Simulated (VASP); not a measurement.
Write the native input for VASP 6.6.1 that does the following.

```yaml
Task: relaxation of cell and atoms
Functional: revPBE
Potentials_or_basis: VASP PAW PBE potentials, release 64 (Se, Li_sv)
Cutoff: 600 eV
k_mesh: 8 × 8 × 8
Occupations: fermi-dirac, width 0.05 eV
Spin: no spin polarisation
Further_INCAR_settings: ALGO = Fast; EDIFF = 1e-06; IBRION = 2; EDIFFG = -0.005; NSW = 60; ISIF = 3
```

The structure of Li2Se lies in POSCAR:

```
Li2Se
1.0
    0.0000000000      3.0025000000      3.0025000000
    3.0025000000      0.0000000000      3.0025000000
    3.0025000000      3.0025000000      0.0000000000
Se Li
1 2
Direct
    0.0000000000      0.0000000000      0.0000000000
    0.7500000000      0.7500000000      0.7500000000
    0.2500000000      0.2500000000      0.2500000000
```

One way to write it, as run:

INCAR

```
ALGO = Fast ; EDIFF = 1E-6
EDIFFG = -0.005 ; ENCUT = 600
GGA = RE ; IBRION = 2
ISIF = 3 ; ISMEAR = -1
LASPH = True ; LCHARG = False
LREAL = False ; LWAVE = False
NELM = 100 ; NSW = 60
PREC = Accurate ; SIGMA = 0.05
```

KPOINTS

```
k-points
0
Gamma
  8 8 8
```

Potentials or basis: VASP PAW PBE potentials, release 64 (Se, Li_sv).

Run with:

```bash
$ cat potpaw_PBE.64/Se/POTCAR potpaw_PBE.64/Li_sv/POTCAR > POTCAR
$ mpirun -np 1 vasp_std > vasp.out
```

It gave:

```
Relaxed volume                         : 18.68 Å³/atom
Relaxed cell                           : a = 4.295 Å, b = 4.295 Å, c = 4.295 Å, α = 60.00°, β = 60.00°, γ = 60.00°
Space group after relaxing (to 0.05 Å) : Fm-3m (No. 225)
Energy gained by relaxing              : 2.3 meV/atom
Ionic steps                            : 5
Pressure after relaxing                : 0.0 GPa
Band gap on the k mesh                 : 3.11 eV, indirect (least direct gap 3.37 eV)
```

Caveat: the cutoff is under 1.25 times the usual one of these potentials, so pressure, stress and relaxed cells hold a basis-set (Pulay) error; the PAW data sets were made with another functional, which shifts forces and pressure a little.

Run time: 100 s on 1 thread of Intel(R) Xeon(R) Platinum 8375C CPU @ 2.90GHz (Ice Lake), with other jobs on the host, peak memory 0.22 GiB.
